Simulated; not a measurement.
This session for a convergence test of the k-point mesh of GaP, space group R-3m with the program, Python API holds a mistake.

Notebook, run cell by cell (the value of a cell's last expression is shown):

In [1]:
```python
import dft as az
import matplotlib.pyplot as plt
```

In [2]:
```python
crystal = (
    az.Lattice.of((1.943015, 1.1218, 6.43081), (-1.943015, 1.1218, 6.43081), (0.0, -2.243601, 6.43081))
    .atom('Ga', (0.435372, 0.435372, 0.435372))
    .atom('Ga', (0.564628, 0.564628, 0.564628))
    .atom('P', (0.057389, 0.057389, 0.057389))
    .atom('P', (0.942611, 0.942611, 0.942611))
)
```

In [3]:
```python
len(crystal.resolved().sites)
```
Out [3]:
```text
4
```

In [4]:
```python
job = (
    crystal.calculation()
    .functional('r2SCAN')
    .basis(40 * az.bohr)
    .occupations('methfessel_paxton')  # fractional filling near the Fermi level
    .scf(tolerance=1e-09)
    .stress()  # GPa
)
```
```text
Traceback (most recent call last):
  File "<cell 4>", line 4, in <module>
    .basis(40 * az.bohr)
     ~~~~~^^^^^^^^^^^^^^
  ...
dft.errors.InputError: .basis: cutoff is an energy (a number in eV, or e.g. 30 * az.Ry), got a length: Length(angstrom=21.167088436119997)
```

What is wrong, and how is it mended?

The fault: the cutoff is given as a length, not an energy. Mended:

```diff
--- before
+++ after
@@
     .functional('r2SCAN')
-    .basis(40 * az.bohr)
+    .basis(500)
     .occupations('methfessel_paxton')  # fractional filling near the Fermi level
```

Run as a notebook:

(earlier cells as before)

```python
job = (
    crystal.calculation()
    .functional('r2SCAN')
    .basis(500)
    .occupations('methfessel_paxton')  # fractional filling near the Fermi level
    .scf(tolerance=1e-09)
    .stress()  # GPa
)
```

```python
rows = []
for value in [(2, 2, 2), (4, 4, 4), (6, 6, 6), (8, 8, 8)]:
    data = job.kpoints(mesh=value).run().report
    rows.append((value, data['free_energy_ev'] / len(data['lattice']['sites']), data['n_iterations'], sum(data['stress_gpa'][i][i] for i in range(3)) / 3, data['n_kpoints']))
```

    DeckWarning: output.stress: scf.convergence.dr2_threshold = 1e-9 eV is looser than the 4e-10 eV advised for a printed stress (1e-10 eV for each atom of the cell: 4). What an SCF threshold leaves in a stress goes as its square root, and in the free energy as the threshold itself, and one threshold admits the most on a [...]

```python
print('        mesh   F/atom (eV)    iterations       P (GPa)      k-points')
for row in rows:
    print(f'{str(row[0]):>12s}  {row[1]:12.5f}  {row[2]:12d}  {row[3]:12.3f}  {row[4]:12d}')
```

            mesh   F/atom (eV)    iterations       P (GPa)      k-points
       (2, 2, 2)   -2274.51322             9         1.338             4
       (4, 4, 4)   -2275.05328             8        -2.137            13
       (6, 6, 6)   -2275.08227             8        -2.332            32
       (8, 8, 8)   -2275.08515             8        -2.344            65

```python
# the last row is the reference
for row in rows[:-1]:
    shift = 1000 * (row[1] - rows[-1][1])
    print(f'{row[0]}: {shift:+.2f} meV/atom' + ('  (within 1 meV)' if abs(shift) < 1 else ''))
plt.figure(figsize=(4.5, 3))
plt.plot([str(row[0]) for row in rows], [1000 * (row[1] - rows[-1][1]) for row in rows], 'o-')
plt.xlabel('mesh')
plt.ylabel('F - F(last) (meV/atom)')
plt.tight_layout()
plt.savefig('kconv.png', dpi=100)
```

    (2, 2, 2): +571.93 meV/atom
    (4, 4, 4): +31.87 meV/atom
    (6, 6, 6): +2.87 meV/atom

Pressure is positive in compression. The structure comes from a database of computed cells and needn't be a stable or known phase. Warnings are shown shortened and without file and line. Shifts are counted from the finest mesh, which is itself no proven limit. The whole script took 37 s on 1 thread of Arm Neoverse V2, with other jobs on the host, peak memory 0.72 GiB.
